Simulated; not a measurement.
# Substitutions in CdTe

The calculation used DFT PBE, scalar-relativistic, plane waves, PAW. (420 eV cutoff, 6×6×4 k-mesh, Gaussian smearing of 0.02 eV, no spin polarisation)

Starting point, cell and atoms relaxed:

```
Cd Te
1.0
     4.67673    0.00000    0.00000
    -2.33837    4.05017    0.00000
     0.00000    0.00000    7.66549
Cd Te
2 2
Direct
  0.33333 0.66667 0.00022
  0.66667 0.33333 0.50022
  0.33333 0.66667 0.37478
  0.66667 0.33333 0.87478
```

Each substitution replaces an element on all its sites; cell and atoms are then relaxed within the symmetry of the start. The crystals needn't be the stable forms of their compositions. Mesh and smearing follow each crystal's size and gap, and all runs are without spin polarisation. Gaps are Kohn–Sham gaps over the whole zone.

Energies of formation count from the elements' standard states in the same functional (gases as molecules, bromine and mercury as crystals, carbon as graphite, phosphorus as black phosphorus), at zero temperature and without zero-point motion.

Spin-orbit coupling is left out, which matters for the bands and energies of heavy elements.

Problem. Rank these by volume per atom, smallest first.
A. HgSe (Cd→Hg, Te→Se)
B. CdS (Te→S)
C. CdSe (Te→Se)
D. InSb (Cd→In, Te→Sb)
E. CdTe (the start)

Solution. B (26.04 Å³), C (29.76 Å³), A (30.72 Å³), E (36.30 Å³), D (36.51 Å³).

Problem. Rank them by formation energy in this structure, most negative first.
A. CdTe (the start)
B. CdS (Te→S)
C. CdSe (Te→Se)
D. HgSe (Cd→Hg, Te→Se)
E. InSb (Cd→In, Te→Sb)

Solution. B (-0.659 eV/atom), C (-0.632 eV/atom), A (-0.459 eV/atom), D (-0.214 eV/atom), E (-0.117 eV/atom).

Timing: 14 of the runs behind this took 9 s to 2.1 min of wall time each (median 22 s), on 1 to 10 threads of various Arm Neoverse and Intel Xeon processors (where recorded). Launch command of the longest: `dft run input.yaml --threads 1 --pin off --max-ram 2560MiB --backend cpu --events-out ev --progress --plain --runs-dir out`. Some hosts were shared with other jobs. The program was a development build.
